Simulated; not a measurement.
# BeNi: strain energy, fitted

BeNi, Pm-3m, a = 2.583 Å. The structure is a Materials Project entry; whether it is the stable form wasn't checked. The program: PBEsol, PAW, 420 eV, Γ-centred 16×16×16 mesh on 2 atoms, Gaussian smearing 0.10 eV; no spin polarisation. Series: biaxial strain in the a-b plane, c and atoms relaxed; x is the strain in per cent. y is the free energy over the unstrained cell, V0 = 8.619 Å³/atom.

| x (%) | y (meV/atom) |
| --- | --- |
| -6.0 | 34.51 |
| -4.0 | 11.77 |
| -2.0 | 1.72 |
| 0.0 | 0.00 |
| 2.0 | ? |
| 4.0 | 21.27 |
| 6.0 | 50.52 |

Q: Fit y = c2 x² + c3 x³ to the other rows, turn c2 into a modulus, and predict the missing energy.

A: Least squares on the rows shown. y = 1.1532 x² + 0.040262 x³. In eV per unit strain² c2 is 11.53; M is the biaxial modulus (E = M V0 ε²): 11.53 × 160.2 / (8.619) = 214 GPa. With a term in x⁴ added, the coefficient of x² becomes 0.8765, 24 % less, which shows how far this figure hangs on the form. At x = 2.0 the fit asked for gives 4.93 meV/atom. The run gave 4.52 meV/atom, so the fit is 0.41 meV/atom too high, within the rms miss on the fitted rows (2.30 meV/atom): the form describes this series only roughly.

Wall-clock times with 2 atoms in the input, where recorded: PBEsol single point, 2 s; PBEsol cell relaxation (6 runs), 17 to 30 s each. They ran on one thread (processor not recorded). This isn't a like-for-like benchmark. The program was a development build.
